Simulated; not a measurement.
**WN2: how well frozen cores do**

The same cell of WN2 is computed with all-electron LAPW and frozen-core PAW, to set the results side by side.

Program: an electronic-structure code. Level of theory: DFT PBE, scalar-relativistic. These are calculated values, not measurements.

**1. The system as given**

It takes space group R-3m (No. 166, trigonal). The conventional cell has a = 2.890 Å, b = 2.890 Å, c = 16.400 Å, α = 90.00°, β = 90.00°, γ = 120.00°. W (site symmetry -3m) has 6 W at 2.89 Å and 8 N at 2.90 to 3.06 Å as nearest neighbours. N (site symmetry 3m) has 3 N at 1.70 Å as nearest neighbours.

As a file:

```
CELL_PARAMETERS angstrom
1.44500 0.83427 5.46667
-1.44500 0.83427 5.46667
0.00000 -1.66854 5.46667
ATOMIC_POSITIONS crystal
W 0.00000 0.00000 0.00000
N 0.17700 0.17700 0.17700
N 0.82300 0.82300 0.82300
```

The geometry is a database entry used as it stands. It may stem from high pressure or temperature, or be incomplete, so it serves as a test cell.

Atoms are numbered in the order of the input: W1, N2, N3.

**2. All-electron LAPW**

input.yaml

```yaml
crystal:
  lattice:
    - [1.4449992602, 0.8342707119, 5.46667]
    - [-1.4449992602, 0.8342707119, 5.46667]
    - [0.0, -1.6685414237, 5.46667]
  atoms:
    - { symbol: W, position: [0.0, 0.0, 0.0] }
    - { symbol: "N", position: [0.177, 0.177, 0.177] }
    - { symbol: "N", position: [0.823, 0.823, 0.823] }
kpoints:
  mp_grid: { grid: [16, 16, 16] }
  band_path:
    path:
      - [0.0, 0.0, 0.0]
      - [0.5, 0.5, 0.5]
      - [0.8178067099, 0.1821932901, 0.5]
      - [0.5, -0.1821932901, 0.1821932901]
      - [0.5, 0.0, 0.0]
      - [0.0, 0.0, 0.0]
      - [0.341096645, -0.341096645, 0.0]
      - [0.658903355, 0.0, 0.341096645]
      - [0.5, 0.0, 0.5]
    npoints: 8
scf:
  occupations: { method: fermi_dirac, width: 0.08 }
hamiltonian:
  xc: pbe
  pseudopotentials: { kind: all_electron, lapw: { basis_error: 0.0005 } }
output:
  forces: true
  stress: true
  eigenvalues: true
  fatbands: true
  populations: true
  dos: { projected: true, de: 0.2, e_range: [-14, 8] }
```

Started as:

```console
$ dft run input.yaml --threads 1 --pin off --max-ram 3072MiB --backend cpu --events-out ev --progress --plain --runs-dir out
```

**3. Frozen-core PAW**

input.yaml: that of step 2 with these lines changed.

```diff
@@ -27,3 +27,3 @@
   xc: pbe
-  pseudopotentials: { kind: all_electron, lapw: { basis_error: 0.0005 } }
+  pseudopotentials: { kind: paw }
 output:
@@ -32,4 +32,9 @@
   eigenvalues: true
-  fatbands: true
+  efg: { contact_densities: true }
   populations: true
+  bader: true
   dos: { projected: true, de: 0.2, e_range: [-14, 8] }
+  write_density: true
+  write_potential: true
+  elf: true
+  volumetric_format: npy
```

(Steps that only read results are left out.)

Q: Predict the outcome of this session. Wanted: pressure; gap; largest force; Bader charges; highest ELF.

The runs gave:

```
           quantity                        value
           pressure  LAPW -18.82, PAW -18.84 GPa
         gap (LAPW)                         none
      largest force   LAPW 0.470, PAW 0.468 eV/Å
Bader charges (PAW)         W1 +0.41, N2 -0.20 e
  highest ELF (PAW)          0.91, 0.61 Å from N
```

What this shows: At this geometry the cell is under tension of 18.8 GPa, so it would shrink if let go. Bands cross the Fermi level: the crystal is a metal at this level. W 5d carries the largest share, 58 %, of the projected states within 0.3 eV of the Fermi level. The projection holds only the free atom's occupied shells (W 6s, W 5d, N 2s, N 2p in this range). In pressure, PAW differs from LAPW by -0.02 GPa. The forces differ by at most 2 meV/Å in a component, on a largest force of 0.470 eV/Å. LAPW took about 7 times as long as PAW (4.6 min against 38 s, on a shared host and with the outputs that each input asks for). Spin-orbit coupling is left out, though the cell holds W; in elements this heavy it can shift bands and gaps by tenths of an eV.
